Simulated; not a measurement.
Start of a relaxation, 1 BH3 a cell, flat, over a top Al site (AlN, P6_3mc (No. 186), (0 0 1) face):

```xyz
36
Lattice="6.2188 0.0000 0.0000 -3.1094 5.3857 0.0000 0.0000 0.0000 26.2628" Properties=species:S:1:pos:R:3 pbc="T T T"
N     0.0000    1.7952    8.0000
N    -1.5547    4.4881    8.0000
N     3.1094    1.7952    8.0000
N     1.5547    4.4881    8.0000
Al    1.5547    0.8976    8.5881
Al    0.0000    3.5904    8.5881
Al    4.6641    0.8976    8.5881
Al    3.1094    3.5904    8.5881
N     1.5547    0.8976   10.4894
N     0.0000    3.5904   10.4894
N     4.6641    0.8976   10.4894
N     3.1094    3.5904   10.4894
Al    0.0000    1.7952   11.0775
Al   -1.5547    4.4881   11.0775
Al    3.1094    1.7952   11.0775
Al    1.5547    4.4881   11.0775
N     0.0000    1.7952   13.0320
N    -1.5547    4.4881   13.0320
N     3.1094    1.7952   13.0320
N     1.5547    4.4881   13.0320
Al    1.5547    0.8976   13.5170
Al    0.0000    3.5904   13.5170
Al    4.6641    0.8976   13.5170
Al    3.1094    3.5904   13.5170
N     1.5547    0.8976   15.4973
N     0.0000    3.5904   15.4973
N     4.6641    0.8976   15.4973
N     3.1094    3.5904   15.4973
Al    0.0000    1.7952   16.0139
Al   -1.5547    4.4881   16.0139
Al    3.1094    1.7952   16.0139
Al    1.5547    4.4881   16.0139
B     1.5547    4.4881   18.5739
H     0.7364    5.3269   18.7805
H     1.2374    3.3599   18.7805
H     2.6904    4.7774   18.7805
```

All numbers below come from DFT PBE+D3(BJ), scalar-relativistic, plane waves, PAW. Cutoff 420 eV; k points 3×3×1 on the computed 36-atom cell (Γ-centred); Gaussian smearing, width 0.05 eV; no spin polarisation. The cell repeats along c with a dipole correction in the vacuum.

Atoms 1, 2, 3, 4, 5, 6, 7, 8, 9, 10, 11, 12, 13, 14, 15, 16 (counted from 1) are held. The cell is fixed. Force threshold 0.04 eV/Å.

(1) Where does it end?

The end is the local minimum or symmetric point that this start leads to.

Spin polarisation was left out, and a magnetic state may lie lower.

## Answers

(1) The energy falls by 1.119 eV in 11 steps, to:

```yaml
crystal:
  lattice:
    - [6.21883, 0.00000, 0.00000]
    - [-3.10942, 5.38567, 0.00000]
    - [0.00000, 0.00000, 26.26285]
  atoms:
    - { symbol: N, position: [0.16667, 0.33333, 0.30461] }
    - { symbol: N, position: [0.16667, 0.83333, 0.30461] }
    - { symbol: N, position: [0.66667, 0.33333, 0.30461] }
    - { symbol: N, position: [0.66667, 0.83333, 0.30461] }
    - { symbol: Al, position: [0.33333, 0.16667, 0.32700] }
    - { symbol: Al, position: [0.33333, 0.66667, 0.32700] }
    - { symbol: Al, position: [0.83333, 0.16667, 0.32700] }
    - { symbol: Al, position: [0.83333, 0.66667, 0.32700] }
    - { symbol: N, position: [0.33333, 0.16667, 0.39940] }
    - { symbol: N, position: [0.33333, 0.66667, 0.39940] }
    - { symbol: N, position: [0.83333, 0.16667, 0.39940] }
    - { symbol: N, position: [0.83333, 0.66667, 0.39940] }
    - { symbol: Al, position: [0.16667, 0.33333, 0.42179] }
    - { symbol: Al, position: [0.16667, 0.83333, 0.42179] }
    - { symbol: Al, position: [0.66667, 0.33333, 0.42179] }
    - { symbol: Al, position: [0.66667, 0.83333, 0.42179] }
    - { symbol: N, position: [0.16658, 0.33355, 0.49746] }
    - { symbol: N, position: [0.16645, 0.83303, 0.49746] }
    - { symbol: N, position: [0.66697, 0.33342, 0.49746] }
    - { symbol: N, position: [0.66667, 0.83333, 0.49509] }
    - { symbol: Al, position: [0.33333, 0.16667, 0.51281] }
    - { symbol: Al, position: [0.33839, 0.66927, 0.51501] }
    - { symbol: Al, position: [0.83088, 0.16161, 0.51501] }
    - { symbol: Al, position: [0.83073, 0.66912, 0.51501] }
    - { symbol: N, position: [0.33333, 0.16667, 0.59160] }
    - { symbol: N, position: [0.33631, 0.66830, 0.58949] }
    - { symbol: N, position: [0.83199, 0.16369, 0.58949] }
    - { symbol: N, position: [0.83170, 0.66801, 0.58949] }
    - { symbol: Al, position: [0.16496, 0.33533, 0.60075] }
    - { symbol: Al, position: [0.16467, 0.82962, 0.60075] }
    - { symbol: Al, position: [0.67038, 0.33504, 0.60075] }
    - { symbol: Al, position: [0.66667, 0.83333, 0.62274] }
    - { symbol: B, position: [0.66667, 0.83333, 0.70048] }
    - { symbol: H, position: [0.55882, 0.94311, 0.71496] }
    - { symbol: H, position: [0.55689, 0.61571, 0.71496] }
    - { symbol: H, position: [0.88429, 0.94118, 0.71496] }
```

Cost: 1 run of about 7.2 core-minutes, on Arm Neoverse V2 (shared hosts).